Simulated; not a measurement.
Crystal: YSb.

```
Sb Y
1.0
     0.00000    3.09500    3.09500
     3.09500    0.00000    3.09500
     3.09500    3.09500    0.00000
Sb Y
1 1
Direct
  0.00000 0.00000 0.00000
  0.50000 0.50000 0.50000
```

Base run:

```yaml
Program: an electronic-structure code
Functional: PBEsol
Potentials_or_basis: built-in PAW
Cutoff: 420 eV
Density_cutoff: 1680 eV
k_mesh: 6 × 6 × 6
Occupations: fermi-dirac, width 0.05 eV
Spin: spin-orbit coupling, no magnetisation
```

Its results: band gap on the k mesh none (metal or under the smearing width); pressure -2.2 GPa.

Q: The run is repeated on the same cell with these changes: functional from PBEsol to r2SCAN; cutoff from 420 eV to 500 eV; density cutoff from 1680 eV to 2000 eV. What comes out?

A: Band gap on the k mesh none (metal or under the smearing width); pressure 0.6 GPa.

Caveats: the PAW data sets come from PBE, with cores solved anew for the run's functional, which leaves a small shift of forces and pressure.

Not every run made on this cell is shown here.

Wall-clock times with 2 atoms in the input: PBEsol band structure with spin-orbit coupling, 29 s; r2SCAN band structure with spin-orbit coupling, 50 s. They ran on 2 threads of Arm Neoverse V2. Each time covers all that its run computed. The hosts were shared, and the program was a development build.
